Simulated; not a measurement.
Run this with the DFT code, driven from Python and show what comes out.

`plan_mghof.py`:
```python
"""Dry run for MgHOF: grids, bands and k-points."""

from dataclasses import replace
import warnings

import dft as az
import numpy as np

warnings.simplefilter("ignore", az.DeckWarning)

vectors = np.array([
    [10.1299, 0.0, 0.0],
    [0.0, 3.0723, 0.0],
    [0.0, 0.0, 4.676],
])
xtal = (
    az.Lattice.of(vectors)
    .atom("Mg", (0.1322, 0.75, 0.5109))
    .atom("Mg", (0.3678, 0.25, 0.0109))
    .atom("Mg", (0.6322, 0.75, 0.9891))
    .atom("Mg", (0.8678, 0.25, 0.4891))
    .atom("H", (0.9247, 0.75, 0.916))
    .atom("H", (0.5753, 0.25, 0.416))
    .atom("H", (0.4247, 0.75, 0.584))
    .atom("H", (0.0753, 0.25, 0.084))
    .atom("O", (0.4517, 0.75, 0.7816))
    .atom("O", (0.0483, 0.25, 0.2816))
    .atom("O", (0.9517, 0.75, 0.7184))
    .atom("O", (0.5483, 0.25, 0.2184))
    .atom("F", (0.2047, 0.25, 0.7473))
    .atom("F", (0.2953, 0.75, 0.2473))
    .atom("F", (0.7047, 0.25, 0.7527))
    .atom("F", (0.7953, 0.75, 0.2527))
)

base = xtal.calculation()
base = base.functional(az.Functional.PBESOL)
base = base.kpoints(2, 5, 4)
base = base.occupations("Fixed")
for repeats in [(1, 1, 1), (2, 1, 1), (2, 2, 1), (2, 2, 2)]:
    told = replace(base, crystal=xtal.supercell(*repeats)).session().plan(dry_run=True).describe()
    print(repeats, "bands", told.n_bands, "plane waves", tuple(told.n_pw_range), "k-points", len(told.kweights), "grid", tuple(told.fft_dense), "symmetry operations", told.n_sym_ops)
```

Output of `python plan_mghof.py`:
```text
(1, 1, 1) bands 64 plane waves (2828, 2861) k-points 18 grid (72, 24, 32) symmetry operations 8
(2, 1, 1) bands 128 plane waves (5660, 5724) k-points 18 grid (144, 24, 32) symmetry operations 16
(2, 2, 1) bands 256 plane waves (11344, 11424) k-points 18 grid (144, 45, 32) symmetry operations 32
(2, 2, 2) bands 512 plane waves (22710, 22809) k-points 18 grid (144, 45, 64) symmetry operations 64
```

 Fixed occupations are right only where the crystal has a gap.

Run time: the run behind this (16 atoms in its input) took 1.9 s of wall time on one thread of Arm Neoverse V2. The host was shared, and the program was a development build.
